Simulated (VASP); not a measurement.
The system is SnS.

```
CELL_PARAMETERS angstrom
0.00000 2.90000 2.90000
2.90000 0.00000 2.90000
2.90000 2.90000 0.00000
ATOMIC_POSITIONS crystal
Sn 0.50000 0.50000 0.50000
S 0.00000 0.00000 0.00000
```

Measurements of this composition are mostly on another form, of space group No. 62.

Base run:

```yaml
Program: VASP 6.6.1
Functional: PBE
Potentials_or_basis: VASP PAW PBE potentials, release 64 (Sn_d_GW, S_GW)
Cutoff: 500 eV
k_mesh: 5 × 5 × 5
Occupations: gaussian, width 0.02 eV
Spin: no spin polarisation
```

Its results: pressure 1.0 GPa.

The run is repeated on the same cell with these changes: k mesh from 5 × 5 × 5 to 4 × 4 × 4; further incar settings from ALGO = Fast; EDIFF = 1e-06; NBANDS = 17 to ALGO = Normal; EDIFF = 1e-07. What comes out?

Pressure -0.3 GPa.

Caveats: some runs use coarse meshes.

Cost: of two timed runs behind this (PBE single point; inputs of 2 atoms), the shorter took 5.8 s of wall time and the longer 10 s, on one MPI rank of Intel Xeon 6975P-C (Granite Rapids). The hosts were shared, so the times are rough.
